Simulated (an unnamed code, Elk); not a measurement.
## TeRh by two all-electron programs

```yaml
crystal:
  lattice:
    - [3.99000, 0.00000, 0.00000]
    - [-1.99500, 3.45544, 0.00000]
    - [0.00000, 0.00000, 5.66000]
  atoms:
    - { symbol: Te, position: [0.33333, 0.66667, 0.25000] }
    - { symbol: Te, position: [0.66667, 0.33333, 0.75000] }
    - { symbol: Rh, position: [0.00000, 0.00000, 0.00000] }
    - { symbol: Rh, position: [0.00000, 0.00000, 0.50000] }
```

Atoms are numbered in the order listed.

The geometry is COD entry 9008916, unchecked; take it as a test cell.

Spin–orbit coupling is left out, though it moves levels of the heavy atoms by tenths of an eV or more.

All numbers are computed: DFT, PBE, all-electron LAPW, scalar-relativistic (unnamed code); DFT, PBE, all-electron APW+lo, Dirac cores, scalar-relativistic bands (Elk 11.2.3 with local patches).

For LAPW: a Γ-centred 10×10×6 k mesh, Fermi–Dirac smearing of 0.05 eV, basis error target 1 meV/atom, no spin polarisation. Elk uses a Γ-centred 10×10×6 k mesh, Fermi–Dirac smearing of 0.0816 eV, R·Kmax = 8 on the mean sphere radius, lmax = 10.

Levels are in eV from the Fermi level of each run, named by the unnamed code's filling and matched by band index.

Question: Give the gap or its absence and band levels at some symmetry points as each program finds them.

Answer: Gap: none: bands cross the Fermi level, a metal.
```csv
quantity,unnamed code,Elk,difference
"third level below zero at K (0.333, 0.333, 0.000)",-1.451,-1.470,-0.019
"highest filled level at K (0.333, 0.333, 0.000)",-0.348,-0.357,-0.009
"lowest empty level at K (0.333, 0.333, 0.000)",0.502,0.493,-0.009
"third empty level at K (0.333, 0.333, 0.000)",3.712,3.694,-0.018
"third level below zero at H (0.333, 0.333, 0.500)",-1.346,-1.354,-0.008
"highest filled level at H (0.333, 0.333, 0.500)",-1.087,-1.096,-0.009
"lowest empty level at H (0.333, 0.333, 0.500)",2.965,2.956,-0.009
"third empty level at H (0.333, 0.333, 0.500)",5.561,5.560,-0.001
"third level below zero at A (0.000, 0.000, 0.500)",-2.518,-2.535,-0.017
"highest filled level at A (0.000, 0.000, 0.500)",-1.350,-1.368,-0.018
"lowest empty level at A (0.000, 0.000, 0.500)",1.719,1.713,-0.006
```

Question: How closely do the listed levels (all under 8 eV) agree, and where least?

Answer: On average within 11 meV; the largest difference is 19 meV, for the third level below zero at K (0.333, 0.333, 0.000). Mesh, smearing or basis can differ between the runs, so the differences give a measure of numerical error and don't rank the programs.

Wall time with 4 atoms in the input: unnamed code, 2 min, on one thread of Arm Neoverse V2. Time covers all that its run computed. The hosts were shared with other jobs. The unnamed code was a development build.
